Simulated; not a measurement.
Relaxed bulk HfS:

```xyz
2
Lattice="3.3584 0.0000 0.0000 -1.6792 2.9085 0.0000 0.0000 0.0000 3.4075" Properties=species:S:1:pos:R:3 pbc="T T T"
Hf    0.0000    0.0000    0.0000
S     1.6792    0.9695    1.7037
```

Miller indices refer to the conventional cell of P-6m2 (No. 187), a = 3.358 Å, b = 3.358 Å, c = 3.407 Å, α = 90.00°, β = 90.00°, γ = 120.00°.

Consider the (100) slab of 8 planes, 9.7 Å thick with 15 Å of vacuum as cut; outer planes Hf (top) and S (bottom), all atoms relaxed.

Level of theory: DFT PBEsol, scalar-relativistic, plane waves, PAW. Settings: cutoff 420 eV, Γ-centred mesh 10×10×1 on the computed 8-atom cell, Gaussian smearing of 0.10 eV; no spin polarisation. The cell repeats along c with a dipole correction in the vacuum.

The work function read from the bulk's Fermi level differs by 0.39 eV, so the slab's middle doesn't match the bulk reference (too thin, or relaxed to another structure or magnetic state).

Task: Estimate the surface energy (mean of both faces).

Result: 1.79 J/m².

Task: Estimate the work function.

Result: 4.78 eV (top), 4.53 eV (bottom).

Task: Predict the dipole of the slab along +c, per cell.

Result: -0.02 e·Å.

Task: The top two planes lie 0.969 Å apart in the bulk. How does relaxation change this?

Result: The spacing becomes 0.967 Å (-0.2 %).

Spin-orbit coupling is left out, which matters for the bands of heavy elements.

Wall times, where recorded: PBEsol cell relaxation (2 atoms), 46 s on one thread of Arm Neoverse V1; PBEsol single point (2 runs, 2 to 8 atoms), 22 s to 2 min each on one thread of virtual AMD Turin (Zen 5); PBEsol relaxation (8 atoms), 5.9 min on one thread of virtual AMD Turin (Zen 5). The times give a sense of scale, and aren't a controlled comparison. The hosts were shared with other jobs. The program was a development build.
